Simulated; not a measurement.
# LuN (Fm-3m): band structure with r2SCAN

Aim: the band structure of LuN with r2SCAN.

Everything below comes from runs of the program. Logs are shortened: lines on timing, memory, paths and dates and some standing lists are left out, and cuts for length are marked.

### Step 1. Starting point

Symmetry: Fm-3m, No. 225, cubic system. The conventional cell has a = 4.766 Å, b = 4.766 Å, c = 4.766 Å, α = 90.00°, β = 90.00°, γ = 90.00°. Around Lu (site symmetry m-3m) lie 6 N at 2.38 Å. N (site symmetry m-3m) has 6 Lu at 2.38 Å as nearest neighbours.

### Step 2. Band structure, r2SCAN, spin-orbit coupling, no magnetisation

Input file input.yaml:

```yaml
crystal:
  lattice:
    - [0.0, 2.383, 2.383]
    - [2.383, 0.0, 2.383]
    - [2.383, 2.383, 0.0]
  atoms:
    - { symbol: Lu, position: [0.0, 0.0, 0.0] }
    - { symbol: "N", position: [0.5, 0.5, 0.5] }
hamiltonian:
  xc: r2scan
  pseudopotentials: { kind: paw_fr }
magnetization:
  noncollinear: true
  spin_orbit: true
kpoints:
  mp_grid: { grid: [7, 7, 7] }
  band_path:
    path:
      - [[0.0, 0.0, 0.0], [0.5, 0.0, 0.5], [0.5, 0.25, 0.75], [0.375, 0.375, 0.75], [0.0, 0.0, 0.0], [0.5, 0.5, 0.5], [0.625, 0.25, 0.625], [0.5, 0.25, 0.75], [0.5, 0.5, 0.5], [0.375, 0.375, 0.75]]
      - [[0.625, 0.25, 0.625], [0.5, 0.0, 0.5]]
    npoints: 14
scf:
  occupations: { method: fermi_dirac, width: 0.05 }
  n_extra_bands: 6
output:
  forces: true
  stress: true
  eigenvalues: true
  fatbands: true
  write_density: true
  write_potential: true
  elf: true
  volumetric_format: npy
```

Potentials or basis: built-in PAW.

The run is started by

```
dft run input.yaml --threads 2 --pin off --max-ram 5632MiB --backend cpu --events-out ev --progress --plain --runs-dir out
```

The log of the run:

```text
Warning: RAYON_NUM_THREADS=2 ignored (pool sized by the plan → 2); use --threads N
Lu: projections on atomic orbitals take those of the free atom [Kr 4d10] 4f14 5s2 5p6 5d1 6s2, of charge +0.00 (hamiltonian.pseudopotentials.projection_atoms); the dataset's partial waves leave at most 6.8e-7 of an orbital's norm unspanned inside its sphere
scf.n_extra_bands = 6 over 30 filled bands (N_el = 30.0): the run solves 36 bands
Engine: dft, aarch64-unknown-linux-gnu
Pseudopotentials: kind: paw_fr
Pseudopotential: Lu, paw_fr, valence charge 25, recommended cutoff 500 eV (meta_gga), Lu.paw#standard-fr
Pseudopotential: N, paw_fr, valence charge 5, recommended cutoff 500 eV (meta_gga), N.paw#standard-fr
Functional definition: r2SCAN
  parameter k0 = 0.174
  parameter k1 = 0.065
  parameter a1 = 4.9479
  exchange = r2scan_x(k0 = k0, k1 = k1, a1 = a1)
  correlation = r2scan_c
non-collinear run that drives no moment, with spin-orbit: no starting moment large enough to seed its density (crystal.atoms[].spin), no starting occupations that ask for one, no magnetisation constraint and no magnetic field, so the semilocal B_xc is pinned to zero
Crystal: 2 atoms, lattice volume = 27.065 Å³
Basis set: ecut = 500 eV, 701 PW (Γ), exchange–correlation on 100×100×100 points (64 copies of the dense FFT grid, shifted against one another)
Bands: 36, of which v1, the nominal top of the filled ones, is band 30 counted from 1 (29 counted from 0)
Symmetry: 48 space group operations + 48 with time reversal
Magnetic group: BNS 225.117 (UNI 1619), of the structure as read, at distance tolerance 3.0e-5 Å
k-points: 20 of 343
Projection manifold: j_resolved (fully-relativistic pseudo-atomic orbitals)
Non-local potential: Lu, projectors of the file, l = 0: 3, l = 1: 4, l = 2: 4, l = 3: 6
Non-local potential: N, projectors of the file, l = 0: 2, l = 1: 4, l = 2: 2
PAW form: soft (Blöchl's): semilocal exchange-correlation on the pseudo side does not see the compensation charge
PAW frozen core: Lu, regenerated for the run's functional (the file was generated under x = pbe(κ = 0.804, μ = 0.2195149727645171), c = pbe(β = 0.06672455060314922))
PAW frozen core: N, regenerated for the run's functional (the file was generated under x = pbe(κ = 0.804, μ = 0.2195149727645171), c = pbe(β = 0.06672455060314922))
PAW one-centre angular grid: Lu, 974 points (default); XC on 224 Gauss nodes
PAW one-centre angular grid: N, 302 points (default); XC on 160 Gauss nodes
Initial density: superposition of atomic densities (chi_scale 0.1, normalization cell, long waves kept (reshape's long-wave potential 0.00 eV rms))
Initial wavefunctions: pseudopotential atomic-orbital guess
[... 8 lines left out ...]
SCF iter   6: F=—  HF=-15107.820279 eV  |F-HF|=—  |Δ(HF+E_count)|=   8.89e-4  Δρ=5.84e-4  dr2=9.47e-5  dr2_τ=4.29e-6  dr2_m=0.00e0 (ungated)  ethr=3.76e-6  |M|=0.00e0 ∫|m|=0.00e0 μB  |m|>n=0.0e0 m-floor=0.0e0 τ_xc=0.0e0  β_m=0.72  ⟨swp⟩=2.1  Hψ=670  notcnv=0  defer=32
SCF iter   7: F=—  HF=-15107.820268 eV  |F-HF|=—  |Δ(HF+E_count)|=   1.11e-5  Δρ=6.25e-5  dr2=7.68e-7  dr2_τ=3.20e-8  dr2_m=0.00e0 (ungated)  ethr=3.16e-7  |M|=0.00e0 ∫|m|=0.00e0 μB  |m|>n=0.0e0 m-floor=0.0e0 τ_xc=0.0e0  β_m=0.83  ⟨swp⟩=2.3  Hψ=608  notcnv=0  defer=32
SCF iter   8: F=-15107.820268 eV  HF=-15107.820268 eV  |F-HF|=2.29e-8  |Δ(HF+E_count)|=   6.62e-8  Δρ=1.27e-5  dr2=4.48e-8  dr2_τ=1.11e-9  dr2_m=0.00e0 (ungated)  ethr=3.33e-10  |M|=0.00e0 ∫|m|=0.00e0 μB  |m|>n=0.0e0 m-floor=0.0e0 τ_xc=0.0e0  ⟨swp⟩=16.4  Hψ=4177  notcnv=0
SCF 1 converged in 8 iterations: F = -15107.820268 eV  dr2 = 4.48e-8
NSCF: frozen V_eff on 142 k-points
SCF converged after 8 iterations
Magnetization: |M| = 0.0000 μB,  M = (+0.0000, +0.0000, +0.0000) μB
Absolute magnetization: 0.0000 μB (∫|m|)
  site 0: m = (+0.0000, +0.0000, +0.0000) μB, |m| = 0.0000 μB  (R = 0.98 Å)
  site 1: m = (+0.0000, +0.0000, +0.0000) μB, |m| = 0.0000 μB  (R = 0.98 Å)
Free energy (F): -15107.820268 eV
Harris-Foulkes:  -15107.820268 eV  (|F-HF|=2.29e-8)
Internal energy: -15107.819941 eV  (E = F + TS)
E sigma→0 (E₀):  -15107.820104 eV
Entropy (-TS):   -0.000327 eV (-0.163 meV/atom)
Fermi energy:    16.710868 eV
--- Per-component energies (eV) ---
  E_band       = 135.533850
  E_kinetic    = 554.204996
  E_local      = -6180.159527  (includes V_loc(G=0)·N_el)
  E_nonlocal   = 612.040635
  E_hartree    = 2582.724299
  E_xc         = -276.977553
  E_vxc        = -380.409934  (∫ρ·V_xc dr)
  E_paw        = -7486.721426  (= ΣΔE_a)
  E_vpaw       = 343.602969  (= ΣTr[D̂ρ^β])
  E_aug_tail   = 0.000029  (compensation charges beyond the density's cutoff)
  E_vtau       = 20.801414  (kinetic-family band-sum trace: ∫τ·v_τ [+ j·A + Jᵃ·Aᵃ] dr)
  E_ewald      = -4913.574726
  E_core_change = 0.643333  (= ΣΔE_core)
  E_smearing   = -0.000327  (= −TS)
  E_closure    = -0.000000  (closes the sum)
  Σ components = -15107.820268   (vs F -15107.820268, Δ=0.00e0)
--- Forces (eV/Å), atoms counted from 1 ---
  atom   1  Lu    -0.00000000    -0.00000000    -0.00000000
  atom   2  N      0.00000000    -0.00000000    -0.00000000
  max |Σ_I F_I| component: 6.97e-29 eV/Å
--- Stress (GPa, compression-positive) ---
       -3.704704      -0.000000      -0.000000
       -0.000000      -3.704704       0.000000
        0.000000       0.000000      -3.704704
  P = ⅓ Tr σ = -3.7047 GPa (-37.047 kbar)
--- Band table (eV; the first three rows and the last of 20) ---
  k-point 0: bands = ["-39.6008", "-39.6008", "-14.4895", "-14.4895", "-7.5506", "-7.5506", "-7.5506", "-7.5506", "1.6955", "1.6955", "12.2780", "12.2780", "12.2780", "12.2780", "12.4195", "12.4195", "13.4956", "13.4956", "13.8607", "13.8607", "13.8607", "13.8607", "13.9257", "13.9257", "16.5503", "16.5503", "16.5552", "16.5552", "16.5552", "16.5552", "19.9882", "19.9882", "19.9882", "19.9882", "20.2353", "20.2353"]
  k-point 1: bands = ["-39.5920", "-39.5920", "-14.5258", "-14.5258", "-7.7047", "-7.7047", "-7.5655", "-7.5655", "2.0567", "2.0567", "12.2570", "12.2570", "12.2909", "12.2909", "12.4187", "12.4187", "13.4322", "13.4322", "13.8070", "13.8070", "13.8401", "13.8401", "13.9261", "13.9261", "15.3281", "15.3281", "15.8267", "15.8267", "15.8797", "15.8797", "20.2021", "20.2021", "20.5777", "20.5777", "20.7300", "20.7300"]
  k-point 2: bands = ["-39.5720", "-39.5720", "-14.6083", "-14.6083", "-8.0192", "-8.0192", "-7.5985", "-7.5985", "2.8854", "2.8854", "12.0941", "12.0941", "12.3385", "12.3385", "12.4191", "12.4191", "12.8634", "12.8634", "13.6673", "13.6673", "13.7917", "13.7917", "13.9366", "13.9366", "14.1798", "14.1798", "14.6841", "14.6841", "14.8004", "14.8004", "20.8771", "20.8771", "21.9800", "21.9800", "22.1070", "22.1070"]
  k-point 19: bands = ["-39.5394", "-39.5394", "-14.7237", "-14.7237", "-8.1456", "-8.1456", "-7.9405", "-7.9405", "3.0274", "3.0274", "12.3007", "12.3007", "12.4088", "12.4088", "12.4328", "12.4328", "13.1882", "13.1882", "13.7603", "13.7603", "13.8599", "13.8599", "13.9594", "13.9594", "14.0490", "14.0490", "14.2224", "14.2224", "14.5985", "14.5985", "20.4968", "20.4968", "21.9983", "21.9983", "24.9899", "24.9899"]
```

Run time: 35 s. Hardware: 2 threads of Arm Neoverse V1, shared host; peak memory 0.56 GiB.

Results:

```
Free energy             : -15107.8203 eV
Pressure                : -3.7 GPa
Band gap on the k mesh  : 0.35 eV, indirect (least direct gap 1.02 eV)
Band gap along the path : 0.23 eV, indirect (least direct gap 0.87 eV)
```

Levels at the corners of the path, in eV from the valence-band top:
```tsv
point	band 26	band 27	band 28	band 29	band 30	band 31	band 32	band 33	band 34	band 35
Γ	0.00	0.00	0.00	0.00	0.00	3.43	3.43	3.43	3.43	3.68
X	-2.57	-0.70	-0.70	-0.64	-0.64	0.23	0.23	7.78	7.78	8.02
W	-2.43	-2.27	-2.27	-2.05	-2.05	4.51	4.51	4.62	4.62	8.39
K	-2.53	-2.37	-2.37	-1.63	-1.63	2.78	2.78	7.11	7.11	8.04
Γ	0.00	0.00	0.00	0.00	0.00	3.43	3.43	3.43	3.43	3.68
L	-2.60	-2.57	-2.57	-2.54	-2.54	6.39	6.39	7.11	7.11	7.17
U	-2.53	-2.37	-2.37	-1.63	-1.63	2.78	2.78	7.11	7.11	8.04
W	-2.43	-2.27	-2.27	-2.05	-2.05	4.51	4.51	4.62	4.62	8.39
L	-2.60	-2.57	-2.57	-2.54	-2.54	6.39	6.39	7.11	7.11	7.17
K	-2.53	-2.37	-2.37	-1.63	-1.63	2.78	2.78	7.11	7.11	8.04
U	-2.53	-2.37	-2.37	-1.63	-1.63	2.78	2.78	7.11	7.11	8.04
X	-2.57	-0.70	-0.70	-0.64	-0.64	0.23	0.23	7.78	7.78	8.02
```

Caveat: the k mesh misses the band edges, so the gap on the mesh is wider than the one along the path; the PAW data sets come from PBE, with cores solved anew for the run's functional, which leaves a small shift of forces and pressure.
